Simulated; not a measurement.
# MnPd (P4/mmm): notebook

One crystal, MnPd, is run at these levels: PBE, LDA; tasks: single point, relaxation of cell and atoms.

All numbers are computed with an electronic-structure code; they aren't measurements. Logs are shortened: lines on timing, memory, paths and dates and some standing lists are left out, and cuts for length are marked.

### Step 1. Starting point

The structure is tetragonal, space group P4/mmm (No. 123). Conventional cell: a = 2.877 Å, b = 2.877 Å, c = 3.585 Å, α = 90.00°, β = 90.00°, γ = 90.00°. Pd (site symmetry 4/mmm) is surrounded by 8 Mn at 2.71 Å and 4 Pd at 2.88 Å. Mn (site symmetry 4/mmm) has 8 Pd at 2.71 Å and 4 Mn at 2.88 Å as nearest neighbours.

### Step 2. Single point, PBE, collinear spin, ferromagnetic start

Input file input.yaml:

```yaml
crystal:
  lattice:
    - [2.877, 0.0, 0.0]
    - [0.0, 2.877, 0.0]
    - [0.0, 0.0, 3.585]
  atoms:
    - { symbol: Pd, position: [0.5, 0.5, 0.5] }
    - { symbol: Mn, position: [0.0, 0.0, 0.0], spin: 4.0 }
hamiltonian:
  xc: pbe
  pseudopotentials: { kind: paw }
magnetization:
  spin_polarized: true
kpoints:
  mp_grid: { grid: [9, 9, 8] }
scf:
  occupations: { method: gaussian, width: 0.011 }
output:
  forces: true
  stress: true
  eigenvalues: true
```

Potentials or basis: built-in PAW.

On the command line:

```sh
dft run input.yaml --threads 2 --pin off --max-ram 5632MiB --backend cpu --events-out ev --progress --plain --runs-dir out
```

The log of the run:

```text
Warning: RAYON_NUM_THREADS=2 ignored (pool sized by the plan → 2); use --threads N
Engine: dft, x86_64-unknown-linux-gnu
Pseudopotentials: kind: paw
Pseudopotential: Pd, paw, valence charge 18, recommended cutoff 420 eV (normal), Pd.paw
Pseudopotential: Mn, paw, valence charge 15, recommended cutoff 420 eV (normal), Mn.paw
Functional definition: PBE
  parameter kappa = 0.804
  parameter beta = 0.06672455060314922
  exchange = pbe_x(kappa = kappa, mu = beta*pi^2/3)
  correlation = pbe_c(beta = beta)
Crystal: 2 atoms, lattice volume = 29.674 Å³
Basis set: ecut = 420 eV, 575 PW (Γ), exchange–correlation on 40×40×48 points (8 copies of the dense FFT grid, shifted against one another)
Bands: 23, of which v1, the nominal top of the filled ones, is band 17 counted from 1 (16 counted from 0)
Symmetry: 16 space group operations
Space group: P4/mmm (ITA 123), of the structure as read, at distance tolerance 3.1e-5 Å
Magnetic group: BNS 123.339 (UNI 999), of the structure as read, at distance tolerance 3.1e-5 Å
k-points: 75 of 648
Non-local potential: Pd, projectors of the file, l = 0: 2, l = 1: 2, l = 2: 2, l = 3: 1
Non-local potential: Mn, projectors of the file, l = 0: 3, l = 1: 2, l = 2: 3, l = 3: 1
PAW form: soft (Blöchl's): semilocal exchange-correlation on the pseudo side does not see the compensation charge
PAW one-centre angular grid: Pd, 590 points (default); XC on 64 Gauss nodes
PAW one-centre angular grid: Mn, 590 points (default); XC on 64 Gauss nodes
Initial density: superposition of atomic densities (chi_scale 0.1, normalization cell)
Starting moments: Σ|m| = 4 μB on 1 of 2 sites
Initial wavefunctions: pseudopotential atomic-orbital guess
Functional: x = pbe(κ = 0.804, μ = 0.2195149727645171), c = pbe(β = 0.06672455060314922)
SCF iter   1: F=—  HF=-10873.831184 eV  |F-HF|=—  |Δ(HF+E_count)|=         —  Δρ=1.34e-1 (↑9.98e-2 ↓1.34e-1)  dr2=2.32e1  dr2_m=1.90e-1  M=3.524 μB ∫|m|=3.597 μB  β_m=0.30  ethr=3.10e-3  ⟨swp⟩=5.2  Hψ=13078  notcnv=0
Mixer restart at iter 1: flushing history
preconditioner: auto → none  [metal: Δε(μ)=0.005 eV  Ē_g=8.169 eV  σ=0.011 eV  W_gap=0.26  n_scr=6 (ndim 8)  ℏωp=28.1 eV  f_vac=0.000  D(μ)=2.85/eV (n_scr^D=36)  sad-step TF]
SCF iter   2: F=—  HF=-10872.210042 eV  |F-HF|=—  |Δ(HF+E_count)|=    1.62e0  Δρ=5.23e-2 (↑2.77e-2 ↓5.23e-2)  dr2=2.20e0  dr2_m=1.46e-1  M=4.241 μB ∫|m|=4.289 μB  β_m=0.35  ethr=3.10e-3  ⟨swp⟩=2.7  Hψ=7587  notcnv=0  defer=244
SCF iter   3: F=—  HF=-10871.990531 eV  |F-HF|=—  |Δ(HF+E_count)|=   2.20e-1  Δρ=2.46e-2 (↑2.46e-2 ↓2.08e-2)  dr2=8.62e-2  dr2_m=9.76e-2  M=4.352 μB ∫|m|=4.415 μB  β_m=0.53  ethr=3.10e-3  ⟨swp⟩=2.3  Hψ=5780  notcnv=0  defer=225
SCF iter   4: F=—  HF=-10872.016067 eV  |F-HF|=—  |Δ(HF+E_count)|=         —  Δρ=1.32e-2 (↑1.14e-2 ↓1.32e-2)  dr2=1.31e-1  dr2_m=7.84e-3  M=4.358 μB ∫|m|=4.434 μB  β_m=0.53  ethr=2.61e-4  ⟨swp⟩=2.8  Hψ=7232  notcnv=0  defer=218
Mixer restart at iter 4: flushing history
SCF iter   5: F=—  HF=-10872.032748 eV  |F-HF|=—  |Δ(HF+E_count)|=   1.67e-2  Δρ=2.06e-2 (↑2.06e-2 ↓8.04e-3)  dr2=1.81e-1  dr2_m=2.14e-2  M=4.386 μB ∫|m|=4.476 μB  β_m=0.37  ethr=2.61e-4  ⟨swp⟩=3.0  Hψ=7820  notcnv=0  defer=215
SCF iter   6: F=—  HF=-10871.994574 eV  |F-HF|=—  |Δ(HF+E_count)|=   3.82e-2  Δρ=5.13e-3 (↑5.13e-3 ↓3.62e-3)  dr2=7.84e-4  dr2_m=4.99e-3  M=4.363 μB ∫|m|=4.455 μB  β_m=0.62  ethr=2.61e-4  ⟨swp⟩=2.8  Hψ=6057  notcnv=0  defer=215
SCF iter   7: F=—  HF=-10871.997949 eV  |F-HF|=—  |Δ(HF+E_count)|=   3.38e-3  Δρ=2.46e-3 (↑1.16e-3 ↓2.46e-3)  dr2=3.46e-3  dr2_m=2.84e-4  M=4.359 μB ∫|m|=4.458 μB  β_m=0.54  ethr=2.38e-6  ⟨swp⟩=2.2  Hψ=7095  notcnv=0  defer=216
SCF iter   8: F=—  HF=-10871.997142 eV  |F-HF|=—  |Δ(HF+E_count)|=   8.07e-4  Δρ=3.66e-4 (↑3.66e-4 ↓1.85e-4)  dr2=3.36e-5  dr2_m=1.55e-5  M=4.362 μB ∫|m|=4.464 μB  β_m=0.54  ethr=2.38e-6  ⟨swp⟩=2.0  Hψ=6713  notcnv=0  defer=216
SCF iter   9: F=—  HF=-10871.997133 eV  |F-HF|=—  |Δ(HF+E_count)|=   8.82e-6  Δρ=8.10e-5 (↑8.10e-5 ↓7.38e-5)  dr2=3.36e-6  dr2_m=5.64e-7  M=4.362 μB ∫|m|=4.464 μB  β_m=0.71  ethr=1.02e-7  ⟨swp⟩=2.0  Hψ=4882  notcnv=0  defer=216
SCF iter  10: F=—  HF=-10871.997134 eV  |F-HF|=—  |Δ(HF+E_count)|=   1.11e-6  Δρ=1.91e-5 (↑1.60e-5 ↓1.91e-5)  dr2=3.67e-7  dr2_m=2.06e-8  M=4.362 μB ∫|m|=4.464 μB  β_m=0.73  ethr=1.02e-8  ⟨swp⟩=2.0  Hψ=4719  notcnv=0  defer=216
SCF iter  11: F=—  HF=-10871.997134 eV  |F-HF|=—  |Δ(HF+E_count)|=   6.22e-8  Δρ=6.41e-6 (↑3.90e-6 ↓6.41e-6)  dr2=1.40e-8  dr2_m=4.72e-9  M=4.362 μB ∫|m|=4.464 μB  β_m=0.86  ethr=1.11e-9  ⟨swp⟩=2.1  Hψ=4521  notcnv=0  defer=216
SCF iter  12: F=-10871.997134 eV  HF=-10871.997134 eV  |F-HF|=2.64e-10  |Δ(HF+E_count)|=   1.76e-8  Δρ=1.33e-6 (↑8.70e-7 ↓1.33e-6)  dr2=7.00e-10  dr2_m=1.65e-10  M=4.362 μB ∫|m|=4.464 μB  ethr=4.24e-11  ⟨swp⟩=5.6  Hψ=12387  notcnv=0
SCF 1 converged in 12 iterations: F = -10871.997134 eV  dr2 = 7.00e-10
SCF converged after 12 iterations
Magnetization: 4.3616 μB (18.6808 up, 14.3192 down)
Absolute magnetization: 4.4644 μB (∫|ρ↑−ρ↓|, with the PAW one-centre terms)
Spin contamination: 0.0975 ħ² per cell (⟨S²⟩ above its minimum at these occupations)
Per-site moments (μB) at R_I (Å): [(0.3540838654927274, 1.1184472353411168), (3.903779858340844, 1.1184472353411168)]
Free energy (F): -10871.997134 eV
Harris-Foulkes:  -10871.997134 eV  (|F-HF|=2.64e-10)
Internal energy: -10871.997075 eV  (E = F + TS)
E sigma→0 (E₀):  -10871.997105 eV
Entropy (-TS):   -0.000059 eV (-0.030 meV/atom)
Fermi energy:    17.337942 eV
--- Per-component energies (eV) ---
  E_band       = -390.955324
  E_kinetic    = 814.434898
  E_local      = -3695.198750  (includes V_loc(G=0)·N_el)
  E_nonlocal   = 464.870864
  E_hartree    = 1507.223182
  E_xc         = -281.294330
  E_vxc        = -355.671418  (∫ρ·V_xc dr)
  E_paw        = -5054.144810  (= ΣΔE_a)
  E_vpaw       = -633.839409  (= ΣTr[D̂ρ^β])
  E_aug_tail   = 0.000195  (compensation charges beyond the density's cutoff)
  E_ewald      = -4627.888324
  E_smearing   = -0.000059  (= −TS)
  E_closure    = 0.000000  (closes the sum)
  Σ components = -10871.997134   (vs F -10871.997134, Δ=0.00e0)
--- Forces (eV/Å), atoms counted from 1 ---
  atom   1  Pd     0.00000000     0.00000000     0.00000000
  atom   2  Mn    -0.00000000    -0.00000000     0.00000000
  max |Σ_I F_I| component: 5.92e-31 eV/Å
--- Stress (GPa, compression-positive) ---
        4.637780       0.000000       0.000000
        0.000000       4.637780       0.000000
        0.000000       0.000000      -0.304258
  P = ⅓ Tr σ = 2.9904 GPa (29.904 kbar)
--- Band table (eV; the first three rows and the last of 150) ---
  k-point 0 ↑: bands = ["-67.3265", "-63.7075", "-33.0999", "-32.9873", "-32.9873", "-32.4049", "-32.3986", "-32.3986", "9.4748", "12.0009", "12.2047", "14.1733", "14.1733", "14.9251", "15.1783", "15.9364", "16.5871", "16.8535", "16.8535", "21.2223", "27.7221", "27.7221", "28.1725"]
  k-point 1 ↑: bands = ["-67.3264", "-63.7075", "-33.0966", "-32.9855", "-32.9855", "-32.4108", "-32.4004", "-32.4004", "9.6874", "12.0850", "12.2841", "14.2322", "14.2322", "14.8165", "15.2279", "15.8761", "16.5291", "16.6846", "16.6846", "20.2109", "28.1262", "28.1262", "29.3915"]
  k-point 2 ↑: bands = ["-67.3261", "-63.7076", "-33.0884", "-32.9812", "-32.9812", "-32.4252", "-32.4046", "-32.4046", "10.2979", "12.2871", "12.5089", "14.4088", "14.4088", "14.5214", "15.3706", "15.7129", "16.2594", "16.2594", "16.3662", "18.3017", "29.2470", "29.2470", "31.7447"]
  k-point 74 ↓: bands = ["-66.9815", "-59.4452", "-32.7671", "-32.7667", "-32.7233", "-28.3298", "-28.3295", "-28.2524", "12.9644", "13.4449", "13.5070", "15.8491", "16.2851", "16.3676", "16.8058", "17.4827", "19.6613", "20.3402", "24.4036", "24.4406", "25.7765", "25.7975", "26.8670"]
```

Wall time 3.2 s (2 threads of Intel Xeon Platinum 8488C (Sapphire Rapids), shared host); peak memory 0.46 GiB.

What came out:

```yaml
Free_energy: -10871.9971 eV
Pressure: 3.0 GPa
Band_gap_on_the_k_mesh: none (metal or under the smearing width)
Net_moment: 4.36 μB per cell
Absolute_moment: 4.46 μB per cell
Site_moments: Pd +0.35; Mn +3.90 μB
```

### Step 3. Relaxation of cell and atoms, PBE, collinear spin, ferromagnetic start

Changes to input.yaml since step 2:

```diff
@@ -16,3 +16,3 @@
 scf:
-  occupations: { method: gaussian, width: 0.011 }
+  occupations: { method: fermi_dirac, width: 0.05 }
 output:
@@ -20,2 +20,5 @@
   stress: true
-  eigenvalues: true
+relax:
+  f_tol: 0.01
+  max_steps: 40
+  cell: { stress_tol: 0.05 }
```

Potentials or basis: built-in PAW.

On the command line:

```sh
dft run input.yaml --threads 2 --pin off --max-ram 5632MiB --backend cpu --events-out ev --progress --plain --runs-dir out
```

Wall time 13 s (2 threads of Intel Xeon Platinum 8488C (Sapphire Rapids), shared host); peak memory 0.47 GiB.

It converged, with:

| Item | Value |
| --- | --- |
| Free energy | -10872.0347 eV |
| Relaxed volume | 15.18 Å³/atom |
| Relaxed cell | a = 2.993 Å, b = 2.993 Å, c = 3.391 Å, α = 90.00°, β = 90.00°, γ = 90.00° |
| Space group after relaxing (to 0.05 Å) | P4/mmm (No. 123) |
| Energy gained by relaxing | 17.3 meV/atom |
| Ionic steps | 6 |
| Pressure after relaxing | 0.0 GPa |
| Net moment | 4.46 μB per cell |
| Absolute moment | 4.54 μB per cell |
| Site moments | Pd +0.37; Mn +3.96 μB |

Step by step:
| step | energy change (eV) | largest force (eV/Å) | volume (Å³) |
| --- | --- | --- | --- |
| 1 | 0.0000 | 0.0000 | 29.67 |
| 2 | -0.0274 | 0.0000 | 30.61 |
| 3 | -0.0332 | 0.0000 | 30.52 |
| 4 | -0.0343 | 0.0000 | 30.37 |
| 5 | -0.0343 | 0.0000 | 30.37 |
| 6 | -0.0345 | 0.0000 | 30.37 |

Final structure:
```
Pd Mn
1.0
     2.99257    0.00000    0.00000
     0.00000    2.99257    0.00000
     0.00000    0.00000    3.39114
Pd Mn
1 1
Direct
  0.50000 0.50000 0.50000
  0.00000 0.00000 0.00000
```

Caveat: the plane-wave basis is chosen anew once the cell has moved, so the energies of steps on either side of that aren't comparable.

### Step 4. Relaxation of cell and atoms, LDA, collinear spin, ferromagnetic start

Changes to input.yaml since step 3:

```diff
@@ -9,3 +9,3 @@
 hamiltonian:
-  xc: pbe
+  xc: lda
   pseudopotentials: { kind: paw }
```

On the command line:

```sh
dft run input.yaml --threads 2 --pin off --max-ram 5632MiB --backend cpu --events-out ev --progress --plain --runs-dir out
```

It took 14 s on 2 threads of Intel Xeon Platinum 8488C (Sapphire Rapids), shared host; peak memory 0.46 GiB.

Results (log left out):

```yaml
Free_energy: -10685.6839 eV
Relaxed_volume: 13.86 Å³/atom
Relaxed_cell: a = 2.873 Å, b = 2.873 Å, c = 3.359 Å, α = 90.00°, β = 90.00°, γ = 90.00°
Space_group_after_relaxing_to_0.05_Å: P4/mmm (No. 123)
Energy_gained_by_relaxing: 42.2 meV/atom
Ionic_steps: 7
Pressure_after_relaxing: 0.0 GPa
Net_moment: 4.30 μB per cell
Absolute_moment: 4.33 μB per cell
Site_moments: Pd +0.41; Mn +3.72 μB
```

Step by step:
```csv
step,energy change (eV),largest force (eV/Å),volume (Å³)
1,0.0000,0.0000,29.67
2,-0.0746,0.0000,27.05
3,-0.0819,0.0000,27.67
4,-0.0843,0.0000,27.77
5,-0.0849,0.0000,27.74
6,-0.0849,0.0000,27.73
7,-0.0844,0.0000,27.73
```

Final structure:
```cif
data_structure
_symmetry_space_group_name_H-M 'P 1'
_symmetry_Int_Tables_number 1
_cell_length_a 2.8731
_cell_length_b 2.8731
_cell_length_c 3.3588
_cell_angle_alpha 90.000
_cell_angle_beta 90.000
_cell_angle_gamma 90.000
_cell_volume 27.73
loop_
_atom_site_label
_atom_site_type_symbol
_atom_site_fract_x
_atom_site_fract_y
_atom_site_fract_z
_atom_site_occupancy
Pd1 Pd 0.50000 0.50000 0.50000 1
Mn1 Mn 0.00000 0.00000 0.00000 1
```

Caveat: the plane-wave basis is chosen anew once the cell has moved, so the energies of steps on either side of that aren't comparable; the PAW data sets come from PBE, with cores solved anew for the run's functional, which leaves a small shift of forces and pressure. LDA usually gives volumes a few per cent too small.

### Step 5. Overview

```csv
task,level,cell,smearing,pressure (GPa),moment (μB),relaxed volume (Å³/atom)
single point,PBE,as given,gaussian 0.011 eV,3.0,4.36,-
relaxation of cell and atoms,PBE,relaxed,fermi-dirac 0.05 eV,0.0,4.46,15.18
relaxation of cell and atoms,LDA,relaxed,fermi-dirac 0.05 eV,0.0,4.30,13.86
```

Alike in all rows: potentials or basis built-in PAW; spin collinear, ferromagnetic start; k mesh 9 × 9 × 8; cutoff (eV) 420.

Caveats: the plane-wave basis is chosen anew once the cell has moved, so the energies of steps on either side of that aren't comparable (some runs); the PAW data sets come from PBE, with cores solved anew for the run's functional, which leaves a small shift of forces and pressure (some runs).

Absolute energies hang on the potentials; compare differences alone.
